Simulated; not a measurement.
**Magnetic orders of CdO2**

Computed with DFT PBE, scalar-relativistic, plane waves, PAW.

```yaml
crystal:
  lattice:
    - [3.47623, 0.00000, 0.00000]
    - [-1.73811, 3.01050, 0.00000]
    - [0.00000, 0.00000, 4.14808]
  atoms:
    - { symbol: Cd, position: [0.00000, 0.00000, 0.00000] }
    - { symbol: O, position: [0.66667, 0.33333, 0.75578] }
    - { symbol: O, position: [0.33333, 0.66667, 0.24422] }
```

* plane-wave cutoff: 420 eV
* Γ-centred k-mesh: 12×12×10
* occupation rule: Gaussian smearing, 0.1 eV
* list of starting moments (μB, in atom order): 0 1 1
* check for lower electronic states after the SCF: off

Each order was relaxed in cell and atoms. Site moments are spin moments in atom-centred spheres that scale with the neighbour distance. The states are those that the runs reached from these starts; a lower one can exist. No antiferromagnetic start is among these.

Question: Order the starts by the energy of the state that they reach, lowest first.
A. ferromagnetic
B. no spin

Answer: A (0.00 meV/atom), B (70.0 meV/atom).

```json
{"start": "no spin", "ends": "non-magnetic", "energy above lowest (meV/atom)": "70.0", "site moments (μB)": "none over 0.05", "gap on mesh (eV)": "metal", "volume (Å³/atom)": "12.51"}
{"start": "ferromagnetic", "ends": "ferromagnetic", "energy above lowest (meV/atom)": "0.00", "site moments (μB)": "Cd +0.16, O +0.90 (×2)", "gap on mesh (eV)": "metal", "volume (Å³/atom)": "14.04"}
```

Cost: 2 runs of about 2.2 core-minutes in all, on Arm Neoverse V2 (shared hosts).